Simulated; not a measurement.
**LDA, PBE, PBEsol and r²SCAN on LiPb**

```xyz
2
Lattice="3.5220 0.0000 0.0000 0.0000 3.5220 0.0000 0.0000 0.0000 3.5220" Properties=species:S:1:pos:R:3 pbc="T T T"
Li    1.7610    1.7610    1.7610
Pb    0.0000    0.0000    0.0000
```

Atoms are numbered in the order listed.

Conventional cell: a = 3.522 Å, b = 3.522 Å, c = 3.522 Å, α = 90.00°, β = 90.00°, γ = 90.00°. Li (atom 1) has 8 Pb at 3.05 Å as nearest neighbours. Around Pb (atom 2) lie 8 Li at 3.05 Å.

The cell is COD entry 1522614, as deposited and not checked against the literature; nothing was relaxed. It is an old determination, and later ones may differ.

No spin–orbit coupling, which matters for the heavy atoms here.

One fixed cell is solved with several functionals by full-potential LAPW, scalar-relativistically. A positive pressure means that the functional wants a larger cell.

Settings: a Γ-centred 10×10×10 k mesh, Fermi–Dirac smearing of 0.03 eV, basis error target 0.5 meV/atom, no spin polarisation.

| setting | P (GPa) | lowest level at Γ above −25 eV, from the valence-band top or, without a gap, the Fermi level (eV) |
| --- | --- | --- |
| PBE | 1.36 | -16.87 |
| LDA | -2.04 | -16.77 |
| PBEsol | ? | -16.81 |
| r²SCAN | 0.50 | ? |

**Question.** Fill in "P (GPa)" for the row "PBEsol".

**Answer.** -0.45.

**Question.** Give the missing entry: row "r²SCAN", column "lowest level at Γ above −25 eV, from the valence-band top or, without a gap, the Fermi level (eV)".

**Answer.** -17.57.

Cost: 4 timed runs behind this (inputs of 2 atoms) took 10 to 16 s of wall time each, on one thread (processor not recorded). Launch command of the longest: `dft run input.yaml --threads 1 --pin off --max-ram 2048MiB --backend cpu --events-out ev --progress --plain --runs-dir out`. The program was a development build.
